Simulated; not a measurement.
## GdIn3 under changes of volume

One of the cells (24.964 Å³/atom); the others are scaled copies at fixed shape and fractional positions:

```
CELL_PARAMETERS angstrom
4.63934 0.00000 0.00000
0.00000 4.63934 0.00000
0.00000 0.00000 4.63934
ATOMIC_POSITIONS crystal
Gd 0.00000 0.00000 0.00000
In 0.50000 0.50000 0.00000
In 0.00000 0.50000 0.50000
In 0.50000 0.00000 0.50000
```

The cell comes from a database or a generator and needn't be the stable form of this composition.

* Program: an electronic-structure code
* Functional: PBE
* Potentials or basis: built-in PAW
* Cutoff: 420 eV (not typed: the program's choice for these potentials)
* k mesh: 6 × 6 × 6
* Occupations: fermi-dirac, width 0.05 eV
* Spin: collinear spin, ferromagnetic start
* Starting moments: [7.0, 0.0, 0.0, 0.0] μB

| volume (Å³/atom) | energy over the lowest point (meV/atom) | pressure (GPa) | moment (μB per cell) |
| --- | --- | --- | --- |
| 23.466 | 33.02 | 5.5 | 7.00 |
| 23.965 | 18.34 | 3.9 | 7.01 |
| 24.464 | 8.25 | 2.6 | 7.02 |
| 24.964 | ? | ? | ? |
| 25.463 | 0.00 | 0.2 | 7.02 |
| 25.962 | 0.99 | -0.7 | 7.03 |
| 26.462 | 4.88 | -1.6 | 7.03 |

Question: What does the run at 24.964 Å³/atom give?

Answer: Energy over the lowest point 2.28 meV/atom; pressure 1.3 GPa; moment 7.02 μB per cell.

Worked out: A Birch-Murnaghan fit of order 3 (a polynomial in V^(-2/3)) to the other rows has its minimum at 25.55 Å³/atom with B0 = V·E''(V) = 53 GPa and B' = 4.9. It gives 2.29 meV/atom at 24.964 Å³/atom, against the run's 2.28, and -dE/dV = 1.3 GPa, against 1.3. A straight line through the other rows of the moment, of slope 0.0093 μB per Å³/atom, gives 7.02 μB, against the run's 7.02.

Energies are extrapolated to zero smearing.

Caveats: without U or exact exchange the f levels are misplaced, which can shift volumes.

Run times: 7 timed runs behind this (PBE single point; inputs of 4 atoms) needed 8.9 to 11 s of wall time each (median 10 s), on one thread of Intel Xeon at 2.3 GHz. Launch command: `dft run input.yaml --threads 1 --pin off --max-ram 3584MiB --backend cpu --events-out ev --progress --plain --runs-dir out`. The hosts were shared, so the times are rough. The program was a development build.
